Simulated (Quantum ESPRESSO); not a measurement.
Input of a Quantum ESPRESSO 7.5 run:

The input pw.in:

```
&CONTROL
  calculation = 'scf'
  prefix = 'pwscf'
  outdir = './tmp'
  pseudo_dir = './pseudo'
  tprnfor = .true.
  disk_io = 'nowf'
/
&SYSTEM
  ibrav = 0
  nat = 2
  ntyp = 2
  ecutwfc = 88
  nbnd = 8
  input_dft = 'pbe0'
  occupations = 'fixed'
  nqx1 = 8
  nqx2 = 8
  nqx3 = 8
  ecutfock = 176
/
&ELECTRONS
  conv_thr = 1d-07
  electron_maxstep = 120
  mixing_beta = 0.5
  adaptive_thr = .true.
/
ATOMIC_SPECIES
N     14.0070 N_ONCV_PBE-1.2.upf
B     10.8100 B_ONCV_PBE-1.2.upf
CELL_PARAMETERS angstrom
   1.2511217832    0.7223354983    3.3729344033
  -1.2511217832    0.7223354983    3.3729344033
   0.0000000000   -1.4446709966    3.3729344033
ATOMIC_POSITIONS crystal
N      0.6672382000    0.6672382000    0.6672382000
B      0.0003288000    0.0003288000    0.0003288000
K_POINTS automatic
8 8 8 0 0 0
```

Potentials or basis: SG15 PBE 1.2.

Launch:

```bash
$ OMP_NUM_THREADS=1 mpirun -n 4 pw.x -nk 4 -in pw.in > pw.out
```

Problem. What does it give for the band gap on the k mesh?

Solution. 6.32 eV, indirect (least direct gap 7.08 eV).

 A k mesh can miss the band edges.

A run of the PBE0 single point behind this (2 atoms in its input) took 32 min (wall time) on 4 MPI ranks of Arm Neoverse V2. The host was shared with other jobs.
